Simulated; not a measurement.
## Calculated field gradients at the nuclei for TiCdO3

The cell is a Materials Project structure (computed, not necessarily an observed phase).

Space group Pnma (No. 62); a = 5.4866, b = 7.7181, c = 5.3697 Å.

```csv
site,Wyckoff,site symmetry,x,y,z
Ti,4b,-1,0.5000,0.5000,0.0000
Cd,4c,.m.,0.9610,0.7500,0.0086
O9,8d,1,0.2962,0.4533,0.7011
O17,4c,.m.,0.4720,0.2500,0.0894
```

One atom of each set is listed.

Method: Kohn–Sham DFT, r2SCAN, plane waves and PAW, scalar-relativistic, 500 eV cutoff, Γ-centred 5×3×5 k-points, Fermi–Dirac smearing 0.02 eV.

V_zz is the principal component of the electric field gradient with the largest magnitude, η = (V_xx − V_yy)/V_zz and C_Q = eQV_zz/h.

Ti-49: I = 7/2, Q = 247.0 mb; ¹⁷O: I = 5/2, Q = -25.58 mb. Q values from Pyykkö, Mol. Phys. 116, 1328 (2018).

Task: Which values are expected at the nuclei?

Result: 

```json
{"site": "Ti", "atoms": "4", "first shell": "6 O at 1.98–1.99 Å", "V_zz (10²¹ V/m²)": "0.68", "η": "0.46", "C_Q (MHz)": "4.06"}
{"site": "Cd", "atoms": "4", "first shell": "8 O at 2.28–2.71 Å", "V_zz (10²¹ V/m²)": "-5.45", "η": "0.39", "C_Q (MHz)": "–"}
{"site": "O9", "atoms": "8", "first shell": "2 Ti at 1.98–1.99 Å, 1 Cd at 2.30 Å; also 2 Cd at 2.62–2.71 Å", "V_zz (10²¹ V/m²)": "-1.10", "η": "0.49", "C_Q (MHz)": "0.681"}
{"site": "O17", "atoms": "4", "first shell": "2 Ti at 1.99 Å, 2 Cd at 2.28–2.43 Å; also 2 Cd at 3.14–3.16 Å", "V_zz (10²¹ V/m²)": "-1.65", "η": "0.22", "C_Q (MHz)": "1.02"}
```

At O9 V_zz stands upright on the plane through its three neighbours (within 5°).

Cd has no stable isotope with a ground-state quadrupole moment in the table, so no C_Q is given.

At this cell the r2SCAN pressure is -7 GPa, so with r2SCAN the cell would shrink if it were relaxed. The entry's cell may itself be off. Without spin–orbit coupling (the program notes it for Cd) the gradients can shift by some per cent, and by up to a factor of two, as the program warns.

The run took 1.7 min of wall time (1.7 min of CPU time) and 1.2 GiB at its peak, on 1 thread of Arm Neoverse V1 (aarch64; 8 cores open to the job, memory cap 2.5 GiB, no GPU), a shared host with a load of 0.4 a core.
